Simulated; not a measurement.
MnS (distorted cell), a check of PAW against all-electron LAPW

With the program, Python API.

Run as a notebook:

In [1]:
```python
import dft
import numpy as np
```

In [2]:
```python
def count_gap(report):
    # lowest empty less highest filled band, counting bands; zero where they overlap
    return max(report.get('gap_by_band_count_ev') or 0.0, 0.0)
```

In [3]:
```python
system = (
    dft.Lattice.of([1.281, 0.73958, 4.15929], [-1.281, 0.73958, 4.15929], [0.0, -1.47917, 4.15929])
    .atom('Mn', [0.0, 0.0, 0.0])
    .atom('Mn', [0.5, 0.5, 0.5])
    .atom('S', [0.75, 0.75, 0.75])
    .atom('S', [0.25, 0.25, 0.25])
    .moments(Mn=4)
)

job = system.calculation()
job = job.scf(tolerance=1e-07, max_iterations=50)
job = job.kpoints(10)
job = job.functional('PBEsol')
job = job.occupations('Fermi-Dirac')
job = job.spin(dft.SpinTreatment.COLLINEAR)
job = job.stress()
job = job.forces()
job = job.band_table()
variants = {
    'PAW': job.pseudopotentials('paw'),
    'LAPW': job.pseudopotentials('all_electron', lapw=True),
}
# totals differ by the cores that each treatment holds, so compare what does not depend on them
rows = []
for label, variant in variants.items():
    rep = variant.run().report
    levels = np.array(rep['eigenvalues_ev'][0]) - rep['fermi_energy_ev']
    print(label, 'levels at the first k-point near E_F:', np.round(levels[np.abs(levels) < 5], 3))
    rows.append((label, rep['n_electrons'], np.trace(rep['stress_gpa']) / 3, float(np.abs(rep['forces_ev_ang']).max()), count_gap(rep), rep['magnetization_mub']))
for row in rows:
    print('; '.join(f'{name} = {round(v, 4) if isinstance(v, float) else v}' for name, v in zip(['treatment', 'electrons in bands', 'P GPa', 'max force component eV/A', 'gap by band count eV', 'moment muB'], row)))
```
```text
DeckWarning: basis.ecutwfc = 420 eV, auto-derived from the records' recommended cutoffs: set by Mn (normal level)
DeckWarning: output.stress: scf.convergence.dr2_threshold = 1e-7 eV (the SCF's general default) is looser than the 4e-10 eV advised for a printed stress (1e-10 eV for each atom of the cell: 4). What an SCF threshold leaves in a stress goes as its square root, and in the free energy as the threshold itself, and one threshold admits the most on a small cell: of the crystals measured, under no [...]
RunWarning: the starting moments were not kept: the SCF closed with an absolute magnetisation of 6.9e-6 μB, where they sum to 8 μB in size (2 sites). That is at most 0.1 of that sum. Measured as dr2_m measures the in/out step, that magnetisation stands 2.4e-11 eV from none, at or under the dr2_threshold of 1.0e-7 eV: it is no larger than a step whose dr2_m would equal this threshold. The system [...]
PAW levels at the first k-point near E_F: [-1.762 -1.762 -0.614 -0.614 -0.508  0.878  2.807]
LAPW levels at the first k-point near E_F: [-1.759 -1.759 -0.631 -0.631 -0.526  0.884  2.801]
treatment = PAW; electrons in bands = 42.0; P GPa = 645.5417; max force component eV/A = 0.0; gap by band count eV = 0.0; moment muB = 0.0
treatment = LAPW; electrons in bands = 74.0; P GPa = 646.3737; max force component eV/A = 0.0; gap by band count eV = 0.0; moment muB = 0.0
```

Caveats:
- The input holds a mistake (the cell is far too small), so what it prints is no property of MnS.
- The SCF didn't keep the moments it started from (some shrank, vanished or turned); what is printed is the state reached.
- The mesh is modest for a metal, so energies can be off by several to tens of meV an atom and pressures by half a GPa or more; differences at equal mesh fare better.
- Within a few hundredths of an angstrom the cell has the higher group Fm-3m; the lower one is a small distortion.
- A gap by band count of zero or less means overlapping bands, a metal.
- Without a Hubbard U or exact exchange, semilocal functionals often make such 3d compounds metallic or too weakly gapped.
- The structure comes from a database of computed cells and needn't be a stable or known phase.
- Gaps and levels are Kohn-Sham values on a finite set of k-points.
- Warnings are shown shortened and without file and line.
- Pressure is positive in compression; the treatments may keep other shells as core, so totals and counts of electrons can differ.
- Finished in 3.6 min on 1 thread of Intel(R) Xeon(R) Platinum 8488C (Sapphire Rapids), on a shared host, peak memory 1.9 GiB.

(A comment or docstring line of the script was reworded after the run, the code is as it ran; lines on the test bed's own set-up are left out of the output.)
